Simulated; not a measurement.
## Sr₂P₇Br — coordination and ⁸⁷Sr quadrupole coupling

Cell: a computed structure from the Materials Project (it need not be an observed phase).

```xyz
40
Lattice="9.8898 0.0000 0.0000 0.0000 9.8898 0.0000 0.0000 0.0000 9.8898" Properties=species:S:1:pos:R:3 pbc="T T T"
Sr    6.4041    1.4592    3.4857
Sr    1.4592    3.4857    6.4041
Sr    3.4857    6.4041    1.4592
Sr    8.4306    8.4306    8.4306
Sr    9.0332    4.0883    0.8567
Sr    4.0883    0.8567    9.0332
Sr    0.8567    9.0332    4.0883
Sr    5.8016    5.8016    5.8016
P     4.5813    9.5263    5.3085
P     9.5263    5.3085    4.5813
P     5.3085    4.5813    9.5263
P     0.3636    0.3636    0.3636
P     2.1562    9.3372    1.1809
P     8.7089    7.1011    5.4976
P     4.3922    3.7640    7.7336
P     7.1011    5.4976    8.7089
P     3.7640    7.7336    4.3922
P     9.3372    1.1809    2.1562
P     7.7336    4.3922    3.7640
P     1.1809    2.1562    9.3372
P     5.4976    8.7089    7.1011
P     2.7887    0.5527    6.1258
P     6.1258    2.7887    0.5527
P     0.5527    6.1258    2.7887
P     1.9951    8.7740    7.2270
P     2.6628    6.9400    6.0608
P     3.8290    7.6077    7.8948
P     6.9400    6.0608    2.6628
P     7.6077    7.8948    3.8290
P     8.7740    7.2270    1.9951
P     7.8948    3.8290    7.6077
P     7.2270    1.9951    8.7740
P     6.0608    2.6628    6.9400
P     2.9498    1.1159    2.2821
P     2.2821    2.9498    1.1159
P     1.1159    2.2821    2.9498
Br    0.9565    5.9014    8.9334
Br    5.9014    8.9334    0.9565
Br    8.9334    0.9565    5.9014
Br    3.9885    3.9885    3.9885
```

Atoms are numbered from 1 in the order listed; like atoms form one site, named after its first atom.

Computed with an electronic-structure code: DFT, r2SCAN, plane waves and PAW, scalar-relativistic, 500 eV cutoff, Γ-centred 3×3×3 k-points, Fermi–Dirac smearing 0.05 eV.

Q(⁸⁷Sr) = 305.0 mb.

(1) Rank these Sr sites by |C_Q|, smallest first.
A. Sr5: 1 Br at 3.14 Å, 12 P at 3.14–3.40 Å
B. Sr1: 7 P at 3.16–3.67 Å, 3 Br at 3.53 Å

Answers

(1) A (13.6 MHz, η = 0.00), B (34.3 MHz, η = 0.00).

An axis of threefold or higher order runs through Sr5 and Sr1, so V_zz lies along it and η is zero. Like point charges on the first shell alone (each adding as 1/d³) would put Sr5 above Sr1: the covalent part of each bond and the atoms beyond the first shell count as well.

Without spin–orbit coupling (the program notes it for Sr) the gradients can shift by some per cent, and by up to a factor of two, as the program warns.

Cost: the run behind this (40 atoms in its input) took 5 min of wall time on one thread of Arm Neoverse V1. The command was `dft run input.yaml --threads 1 --pin off --max-ram 2560MiB --backend cpu --events-out ev --progress --plain --runs-dir out`. The host was shared with other jobs. The program was a development build.
